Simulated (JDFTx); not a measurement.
Crystal: CaS (Oldhamite).

```xyz
2
Lattice="0.0000 2.8430 2.8430 2.8430 0.0000 2.8430 2.8430 2.8430 0.0000" Properties=species:S:1:pos:R:3 pbc="T T T"
Ca    0.0000    0.0000    0.0000
S     2.8430    2.8430    2.8430
```

- Program: JDFTx 1.7.0 (patched build)
- Task: single point
- Functional: PBE
- Potentials or basis: PseudoDojo-SR-PBE-0.5-standard
- Cutoff: 925 eV
- Density cutoff: 7401 eV
- k mesh: 8 × 8 × 8
- Occupations: fermi-dirac, width 0.05 eV
- Spin: no spin polarisation

On this cell: pressure 0.7 GPa; largest force zero by symmetry; band gap on the k mesh 2.35 eV, indirect (least direct gap 3.16 eV).

The same run follows on a disturbed copy (atoms moved at random, drawn with an rms of 0.05 Å):

```
CELL_PARAMETERS angstrom
0.00000 2.84300 2.84300
2.84300 0.00000 2.84300
2.84300 2.84300 0.00000
ATOMIC_POSITIONS crystal
Ca 0.99501 0.00489 0.99739
S 0.51002 0.50189 0.49884
```

What changes?

The energy moves by +2.7 meV/atom; pressure 0.8 GPa; largest force 0.187 eV/Å; band gap on the k mesh 2.37 eV, indirect (least direct gap 3.17 eV).

Forces in eV/Å, atoms in the order of the input:
```
Ca  -0.014  0.151  0.109
S    0.014 -0.151 -0.109
```

Stress tensor (GPa, compression positive):
```
 0.71  0.00  0.00
 0.00  0.88 -0.03
 0.00 -0.03  0.80
```

Caveats: the empty levels aren't tightly converged (some runs).

A k mesh can miss the band edges.

Of two timed runs behind this (PBE single point; inputs of 2 atoms), the shorter needed 66 s of wall time and the longer 9.9 min, on one thread of Arm Neoverse V2. Launch command: `jdftx -c 1 -i CaS.in -o CaS.out`. The hosts were shared with other jobs, which can slow a run.
